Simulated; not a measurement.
Something may be wrong with this calculation of Ra.

Contents of input.yaml:

```yaml
crystal:
  lattice:
    - [-2.574, 2.574, 2.574]
    - [2.574, -2.574, 2.574]
    - [2.574, 2.574, -2.574]
  atoms:
    - { symbol: Ra, position: [0.0, 0.0, 0.0] }
hamiltonian:
  xc: r2scanh
  pseudopotentials: { kind: paw, accuracy: stringent }
  hubbard: { sites: [{ species: Ra, l: f, u_eff: 4.0 }] }
kpoints:
  mp_grid: { grid: [5, 5, 5] }
scf:
  occupations: { method: fermi_dirac, width: 0.05 }
  max_iter: 80
output:
  forces: true
  stress: true
  eigenvalues: true
```

Potentials or basis: SSSP precision PAW.

Command:

```console
$ dft run input.yaml --threads 2 --pin off --max-ram 5632MiB --backend cpu --events-out ev --progress --plain --runs-dir out
```

Output:

```text
Error: inconsistent input (hamiltonian.hubbard.sites[].l, hamiltonian.hubbard.sites[].shell): the file of Ra doesn't list 5f, and it can't be added: PBE doesn't bind the shell 5f of the free atom, whose level lies at +0.88 eV. Type an atom or ion with it (hamiltonian.pseudopotentials.projection_atoms), take another file or name another shell
```

Question: What happened, and what is wrong with the input?

Answer: The input was rejected before any iteration. The input holds a flaw that was put in on purpose: a U on a shell that isn't there (hamiltonian.hubbard = {"sites": [{"species": "Ra", "l": "f", "u_eff": 4.0}]}).

The r2SCANh single point behind this lasted 0.35 s of wall time on 2 threads of Intel Xeon 6975P-C (Granite Rapids), with a peak memory of 0.1 GiB. The host was shared, and the program was a development build.
